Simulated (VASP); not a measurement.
Set up this calculation in VASP 6.6.1, as the native input.

```
Task                   : relaxation of cell and atoms
Functional             : RPBE
Dispersion             : D3(BJ)
Potentials or basis    : VASP PAW PBE potentials, release 64 (Cu, O)
Cutoff                 : 600 eV
k mesh                 : 6 × 6 × 6
Occupations            : fermi-dirac, width 0.05 eV
Spin                   : no spin polarisation
Further INCAR settings : ALGO = Fast; EDIFF = 1e-06; IBRION = 2; EDIFFG = -0.01; NSW = 40; ISIF = 3
```

The structure of Cu2O (Cuprite) lies in POSCAR:

```
Cu2O
1.0
    4.2600000000      0.0000000000      0.0000000000
    0.0000000000      4.2600000000      0.0000000000
    0.0000000000      0.0000000000      4.2600000000
Cu O
4 2
Direct
    0.7500000000      0.2500000000      0.7500000000
    0.7500000000      0.7500000000      0.2500000000
    0.2500000000      0.7500000000      0.7500000000
    0.2500000000      0.2500000000      0.2500000000
    0.5000000000      0.5000000000      0.5000000000
    0.0000000000      0.0000000000      0.0000000000
```

These files were run (other wordings do the same):

INCAR

```
SYSTEM = Cu2O
PREC = Accurate
ENCUT = 600
EDIFF = 1E-6
ISMEAR = -1
SIGMA = 0.05
LREAL = .FALSE.
LASPH = .TRUE.
NELM = 80
ALGO = Fast
ISIF = 3
LWAVE = .FALSE.
LCHARG = .FALSE.
GGA = RP
IVDW = 12
IBRION = 2
NSW = 40
EDIFFG = -0.01
```

KPOINTS

```
Automatic mesh
0
G
  6 6 6
  0 0 0
```

Potentials or basis: VASP PAW PBE potentials, release 64 (Cu, O).

Run with:

```console
$ cat potpaw_PBE.64/Cu/POTCAR potpaw_PBE.64/O/POTCAR > POTCAR
$ mpirun -np 1 vasp_std > vasp.out
```

Results of the run:

```yaml
Relaxed_volume: 11.61 Å³/atom
Relaxed_cell: a = 4.115 Å, b = 4.115 Å, c = 4.115 Å, α = 90.00°, β = 90.00°, γ = 90.00°
Space_group_after_relaxing_to_0.05_Å: Pn-3m (No. 224)
Energy_gained_by_relaxing: 59.4 meV/atom
Ionic_steps: 3
Pressure_after_relaxing: -0.1 GPa
Band_gap_on_the_k_mesh: 0.80 eV, direct
Dispersion_energy_per_atom: -1.517 eV
```

Caveat: the PAW data sets were made with another functional, which shifts forces and pressure a little.

It took 2.6 min on 1 thread of Intel(R) Xeon(R) Platinum 8488C (Sapphire Rapids), on a shared host, peak memory 0.24 GiB.
